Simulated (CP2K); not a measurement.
TlF:

```xyz
2
Lattice="4.0742 0.0000 0.0000 0.5224 4.0405 0.0000 -2.2983 -2.0203 2.6898" Properties=species:S:1:pos:R:3 pbc="T T T"
Tl    0.0000    0.0000    0.0000
F     2.2983    2.0203    0.0000
```

Base run:

| Quantity | Value |
| --- | --- |
| Program | CP2K 2026.2 |
| Functional | optB88-vdW |
| Potentials or basis | POTENTIAL_UZH Tl GTH-PBE-q13, F GTH-PBE-q7; TZVP-MOLOPT-PBE-GTH basis |
| Density cutoff | 14966 eV |
| k mesh | 10 × 10 × 10 |
| Occupations | fermi-dirac, width 0.05 eV |
| Spin | no spin polarisation |

Its results: band gap on the k mesh 2.02 eV, direct; pressure 1.4 GPa.

The run is repeated on the same cell with these changes: functional from optB88-vdW to WC. What comes out?

Band gap on the k mesh 1.85 eV, direct; pressure -0.2 GPa.

Caveats: the potentials were made for another functional, which shifts forces and pressure; spin-orbit coupling is left out, which as a rule narrows the gap of such compounds by several tenths of an eV; the basis of atomic orbitals isn't converged, which shifts pressures, moduli and gaps.

A k mesh can miss the band edges.

Wall-clock times with 2 atoms in the input: WC single point, 87 s; optB88-vdW single point, 91 s. They ran on one thread of Arm Neoverse V1. Launch command: `OMP_NUM_THREADS=1 cp2k.psmp -i tlf_scf.inp -o tlf_scf.out`. This isn't a like-for-like benchmark. The hosts were shared with other jobs, which can slow a run.
